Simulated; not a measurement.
# AgI: the effect of functional

The system is AgI.

```
I Ag
1.0
     0.00000    3.27909    3.27909
     3.27909    0.00000    3.27909
     3.27909    3.27909    0.00000
I Ag
1 1
Cartesian
  4.9186 4.9186 4.9186
  0.0000 0.0000 0.0000
```

Measurements of this composition are mostly on another form, of space group No. 229.

The cell isn't the ideal one: volume scaled by 1.04.

Alike in all runs:

| Item | Value |
| --- | --- |
| Program | unnamed code |
| Task | single point |
| Potentials or basis | built-in PAW |
| k mesh | 7 × 7 × 7 |
| Occupations | fermi-dirac, width 0.05 eV |
| Spin | no spin polarisation |

| functional | cutoff | gap on the mesh (eV) | pressure (GPa) |
| --- | --- | --- | --- |
| LDA | 420 eV (not typed: the program's choice for these potentials) | 1.06 | -3.1 |
| PBE | 420 eV (not typed: the program's choice for these potentials) | 1.34 | 0.9 |
| PBEsol | 420 eV (not typed: the program's choice for these potentials) | 1.20 | -1.5 |
| r2SCAN | 500 eV (not typed: the program's choice for these potentials) | ? | ? |

Q: What does the run with functional r2SCAN give?

A: gap on the mesh 1.82 eV; pressure 0.2 GPa.

Caveats: odd divisions of the mesh miss points on the zone boundary, where band edges often lie, so the gap on the mesh can be too wide; spin-orbit coupling is left out, which moves the levels of the heavy elements; the PAW data sets come from PBE, with cores solved anew for the run's functional, which leaves a small shift of forces and pressure (some runs).

Wall times with 2 atoms in the input: PBEsol single point, 3.9 s; PBE single point, 4 s; LDA single point, 8.9 s; r2SCAN single point, 9 s. They ran on 2 threads of Intel Xeon at 2.5 GHz (Skylake/Cascade Lake). Launch command: `dft run input.yaml --threads 2 --pin off --max-ram 5632MiB --backend cpu --events-out ev --progress --plain --runs-dir out`. The times give a sense of scale, and aren't a controlled comparison. The hosts were shared, and the program was a development build.
